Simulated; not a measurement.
Runs of the program on SrCl2. Symmetry: Fm-3m, No. 225, cubic system. The conventional cell has a = 6.977 Å, b = 6.977 Å, c = 6.977 Å, α = 90.00°, β = 90.00°, γ = 90.00°. Around Sr (site symmetry m-3m) lie 8 Cl at 3.02 Å. Around Cl (site symmetry -43m) lie 4 Sr at 3.02 Å.

```tsv
level	cutoff (eV)	gap on the mesh (eV)	pressure (GPa)
PBE	144	(a)	1.0
r2SCAN	144	6.00	0.3
PBEsol	143	5.18	-1.1
LDA	143	(b)	-2.8
```

Alike in all rows: task band structure; potentials or basis all-electron LAPW, scalar-relativistic; no spin polarisation; cell as given; k mesh 7 × 7 × 7; smearing fermi-dirac 0.05 eV; basis error allowed 0.002 eV/atom.

Question: Estimate the missing entries.

Answer: (a) 5.38; (b) 4.92.

A k mesh can miss the band edges, and the runs leave out spin-orbit coupling on Sr.

Timing: 4 timed runs behind this (inputs of 3 atoms) took 4.7 to 5.9 s of wall time each, on 2 threads of Arm Neoverse V2. The hosts were shared, so the times are rough. The program was a development build.
